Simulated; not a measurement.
# SnSeS (P3m1), two-dimensional strain map

These are results of DFT PBE+D3(BJ), scalar-relativistic, plane waves, PAW, not measurements. Cutoff 420 eV, Γ-centred 9×9×4 k-points, Gaussian smearing of 0.05 eV. No spin polarisation. Energies are free energies at this smearing, counted from the undisturbed cell; pressure is positive in compression.

The starting cell (as given, not relaxed at this level; it stands at -0.1 GPa, and it needn't be the usual structure):

```
Sn Se S
1.0
     3.76020    0.00000    0.00000
    -1.88010    3.25643    0.00000
     0.00000    0.00000    6.36403
Sn Se S
1 1 1
Direct
  0.33333 0.66667 0.00765
  0.00000 0.00000 0.75771
  0.66667 0.33333 0.23464
```

The cell is strained by p along both x and y and by q along z, fractional coordinates fixed. Points are written (p, q).

Energy above the undisturbed cell in meV/atom (a dash: not computed):

```
 p \ q  -0.080  -0.040  0.000  0.040  0.080
-0.080   419.2   291.2  207.6  164.1  156.3
-0.040   167.7       –   44.7      –      –
 0.000    55.7       –    0.0      –   45.3
 0.080   107.2       –  139.8      –  233.2
```

Pressure in GPa:

```
 p \ q  -0.080  -0.040  0.000  0.040  0.080
-0.080    29.6    22.7   17.0   12.2    8.3
-0.040    15.6       –    6.7      –      –
 0.000     6.0       –   -0.1      –   -4.0
 0.080    -4.7       –   -7.2      –   -8.8
```

Gap on the k-mesh in eV:

```csv
p \ q,-0.080,-0.040,0.000,0.040,0.080
-0.080,1.33,1.08,0.77,0.44,0.13
-0.040,1.33,–,0.95,–,–
0.000,0.97,–,1.03,–,0.49
0.080,0.16,–,0.39,–,0.55
```

Timing: 13 of the runs behind this (PBE+D3(BJ) single point; inputs of 3 atoms) took 7.2 to 10 s of wall time each (median 8.7 s), on one thread (processor not recorded). Launch command: `dft run input.yaml --threads 1 --pin off --max-ram 1228MiB --backend cpu --events-out ev --progress --plain --runs-dir out`. The program was a development build.
